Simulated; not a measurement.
**Mo under changes of volume**

One of the cells (15.892 Å³/atom); the others are scaled copies at fixed shape and fractional positions:

```
Mo
1.0
    -1.58381    1.58381    1.58381
     1.58381   -1.58381    1.58381
     1.58381    1.58381   -1.58381
Mo
1
Direct
  0.00000 0.00000 0.00000
```

- Program: an electronic-structure code
- Functional: r2SCAN
- Potentials or basis: all-electron LAPW, scalar-relativistic
- Cutoff: 249 eV (chosen from the basis error)
- Basis error allowed: 0.001 eV/atom
- k mesh: 12 × 12 × 12
- Occupations: fermi-dirac, width 0.05 eV
- Spin: no spin polarisation

| volume (Å³/atom) | energy over the lowest point (meV/atom) | pressure (GPa) |
| --- | --- | --- |
| 14.938 | ? | ? |
| 15.256 | 7.55 | 6.9 |
| 15.574 | 0.00 | 0.9 |
| 15.892 | 3.72 | -4.5 |
| 16.209 | 17.58 | -9.4 |
| 16.527 | 40.58 | -13.7 |
| 16.845 | 71.76 | -17.6 |

Q: What does the run at 14.938 Å³/atom give?

A: Energy over the lowest point 27.61 meV/atom; pressure 13.5 GPa.

Worked out: A Birch-Murnaghan fit of order 3 (a polynomial in V^(-2/3)) to the other rows has its minimum at 15.62 Å³/atom with B0 = V·E''(V) = 275 GPa and B' = 4.3. It gives 27.73 meV/atom at 14.938 Å³/atom, against the run's 27.61, and -dE/dV = 13.6 GPa, against 13.5.

Energies are extrapolated to zero smearing.

Cost: 7 timed runs behind this (r2SCAN single point) took 4.8 to 5.5 s of wall time each (median 5.2 s), on one thread of AMD EPYC 7R13 (Zen 3). Launch command: `dft run input.yaml --threads 1 --pin off --max-ram 3072MiB --backend cpu --events-out ev --progress --plain --runs-dir out`. The hosts were shared, and the program was a development build.
